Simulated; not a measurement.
Geometry optimisation: input, command and trajectory.

```yaml
crystal:
  lattice:
    - [0.0, 2.7943275493, 2.7943275493]
    - [2.7943275493, 0.0, 2.7943275493]
    - [2.7943275493, 2.7943275493, 0.0]
  atoms:
    - { symbol: P, position: [0.0, 0.0, 0.0] }
    - { symbol: Ir, position: [0.25, 0.25, 0.25] }
    - { symbol: Ir, position: [0.75, 0.75, 0.75] }
basis:
  ecutwfc: 420
kpoints:
  mp_grid: { grid: [14, 14, 14] }
hamiltonian:
  xc: pbe
scf:
  occupations: { method: gaussian, width: 0.1 }
output:
  forces: true
  stress: true
  eigenvalues: true
relax:
  adjacent_minimum: "off"
  f_tol: 0.005
  max_steps: 80
  cell: { stress_tol: 0.05 }
```

```bash
dft run input.yaml --threads 2 --pin off --max-ram 5120MiB --backend cpu --events-out ev --progress --plain --runs-dir out
```

All numbers below come from DFT PBE, scalar-relativistic, plane waves, PAW.

Of 4 frames 3 are shown, positions in Å and forces in eV/Å; the SCF threshold varies from step to step. Steps run on the plane waves of an earlier cell, with a Pulay correction in the pressure. The basis is chosen afresh for the last frame, the zero of the energies, and at times for earlier ones too; energy and pressure step there, also at an unchanged geometry.

```xyz
3
Lattice="0.0000 2.7943 2.7943 2.7943 0.0000 2.7943 2.7943 2.7943 0.0000" Properties=species:S:1:pos:R:3:forces:R:3 pbc="T T T" step=1 free_energy_over_end_meV_per_atom=0.03 pressure_GPa=-0.41
P     0.0000    0.0000    0.0000    0.0000    0.0000    0.0000
Ir    1.3972    1.3972    1.3972    0.0000    0.0000    0.0000
Ir    4.1915    4.1915    4.1915    0.0000    0.0000    0.0000
3
Lattice="0.0000 2.7924 2.7924 2.7924 0.0000 2.7924 2.7924 2.7924 0.0000" Properties=species:S:1:pos:R:3:forces:R:3 pbc="T T T" step=2 free_energy_over_end_meV_per_atom=-0.01 pressure_GPa=0.15
P     0.0000    0.0000    0.0000    0.0000    0.0000    0.0000
Ir    1.3962    1.3962    1.3962    0.0000    0.0000    0.0000
Ir    4.1887    4.1887    4.1887    0.0000    0.0000    0.0000
3
Lattice="0.0000 2.7930 2.7930 2.7930 0.0000 2.7930 2.7930 2.7930 0.0000" Properties=species:S:1:pos:R:3:forces:R:3 pbc="T T T" step=4 free_energy_over_end_meV_per_atom=0.00 pressure_GPa=0.00
P     0.0000    0.0000    0.0000    0.0000    0.0000    0.0000
Ir    1.3965    1.3965    1.3965    0.0000    0.0000    0.0000
Ir    4.1894    4.1894    4.1894    0.0000    0.0000    0.0000
```

The run took 9.8 s on 2 threads of Arm Neoverse V2, on a shared host, peak memory 0.39 GiB.

Spin–orbit coupling is left out, which can shift energies with elements as heavy as these.